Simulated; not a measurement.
## Is this LaMnO₃ result the lowest state?

The cell (10 atoms) is LaMnO₃ as a measured crystal structure (space group R-3c). Source: COD entry 1531526; it may be a high-temperature, high-pressure or metastable form.

Method: development build ahead of 0.2.0, DFT, r2SCAN, PAW, plane waves, scalar-relativistic.

```yaml
crystal:
  lattice:
    - [2.75039945, 1.58794386, 4.42533]
    - [-2.75039945, 1.58794386, 4.42533]
    - [0.0, -3.17588773, 4.42533]
  atoms:
    - { symbol: La, position: [0.75, 0.75, 0.75] }
    - { symbol: La, position: [0.25, 0.25, 0.25] }
    - { symbol: O, position: [0.8067, 0.6933, 0.25] }
    - { symbol: O, position: [0.25, 0.8067, 0.6933] }
    - { symbol: O, position: [0.6933, 0.25, 0.8067] }
    - { symbol: O, position: [0.1933, 0.3067, 0.75] }
    - { symbol: O, position: [0.75, 0.1933, 0.3067] }
    - { symbol: O, position: [0.3067, 0.75, 0.1933] }
    - { symbol: Mn, position: [0.0, 0.0, 0.0], spin: 4.5 }
    - { symbol: Mn, position: [0.5, 0.5, 0.5], spin: -4.5 }
magnetization:
  spin_polarized: true
hamiltonian:
  xc: r2scan
  pseudopotentials: { kind: paw }
basis:
  ecutwfc: 500
kpoints:
  mp_grid: { grid: [3, 3, 3] }
scf:
  occupations: { method: fermi_dirac, width: 0.02 }
  lower_state_search: "off"
output:
  forces: true
  stress: true
```

Command:
```sh
dft run input.yaml --threads 4 --pin off --max-ram 9216MiB --backend cpu --events-out ev --progress --plain --runs-dir out
```

Wall time and machine: 11 s on 4 threads of Intel(R) Xeon(R) Platinum 8375C CPU @ 2.90GHz (Ice Lake), on a shared host, peak memory 0.86 GiB.

The end of the output:

```
SCF converged after 15 iterations
Magnetization: 0.0004 μB (44.0002 up, 43.9998 down)
Absolute magnetization: 7.2539 μB (∫|ρ↑−ρ↓|, with the PAW one-centre terms)
Spin contamination: 3.5420 ħ² per cell (⟨S²⟩ above its minimum at these occupations)
Per-site moments (μB) at R_I (Å): [(1.3476e-6, 1.0058), (1.3476e-6, 1.0058), (5.6309e-6, 0.8086), (5.6309e-6, 0.8086), (5.6309e-6, 0.8086), (5.6309e-6, 0.8086), (5.6309e-6, 0.8086), (5.6309e-6, 0.8086), (3.0971, 0.8086), (-3.0968, 0.8086)]
Free energy (F): -23762.380489 eV
Harris-Foulkes:  -23762.380489 eV  (|F-HF|=2.84e-8)
Internal energy: -23762.359485 eV  (E = F + TS)
E sigma→0 (E₀):  -23762.369987 eV
Entropy (-TS):   -0.021005 eV (-2.100 meV/atom)
Fermi energy:    14.823463 eV
--- Forces (eV/Å), atoms counted from 1 ---
  atom   1  La     0.00000000    -0.00000000     0.00001561
  atom   2  La    -0.00000000     0.00000000    -0.00001561
  atom   3  O      0.13400293    -0.00038676    -0.00027759
  atom   4  O     -0.06666652     0.11624332    -0.00027759
  atom   5  O     -0.06733641    -0.11585656    -0.00027759
  atom   6  O     -0.13400293     0.00038676     0.00027759
  atom   7  O      0.06666652    -0.11624332     0.00027759
  atom   8  O      0.06733641     0.11585656     0.00027759
  atom   9  Mn     0.00000000     0.00000000     0.00000000
  atom  10  Mn     0.00000000    -0.00000000    -0.00000000
--- Stress (GPa, compression-positive) ---
        5.041153      -0.000002      -0.000000
        0.000002       5.041153       0.000000
        0.000000       0.000000       4.592702
  P = ⅓ Tr σ = 4.8917 GPa (48.917 kbar)
```

A semilocal functional without U tends to delocalise d and f electrons, and can give a metal where the real compound is an insulator.

Site moments are taken inside atomic spheres and don't add up to the total.

Task: Would you trust this as the ground state? If a lower solution is known, describe it.

Result: No. A state 90.0 meV/atom (0.900 eV per cell) lower exists in this cell: ferromagnetic, site moments Mn9 3.35, Mn10 3.35 μB, total 8.00 μB per cell, no gap on the k-mesh. It was reached from: parallel moments, default search for lower states [Mn9 4.50, Mn10 4.50 μB]; parallel moments scaled by 0.2, plain SCF [Mn9 0.90, Mn10 0.90 μB]. The wrong state matters: the pressure is 5.9 GPa there against 4.9 GPa here, and forces differ by up to 0.05 eV/Å (largest force 0.08 there, 0.13 eV/Å here). Only collinear orders within this cell were tried; the true ground state may need a larger cell.
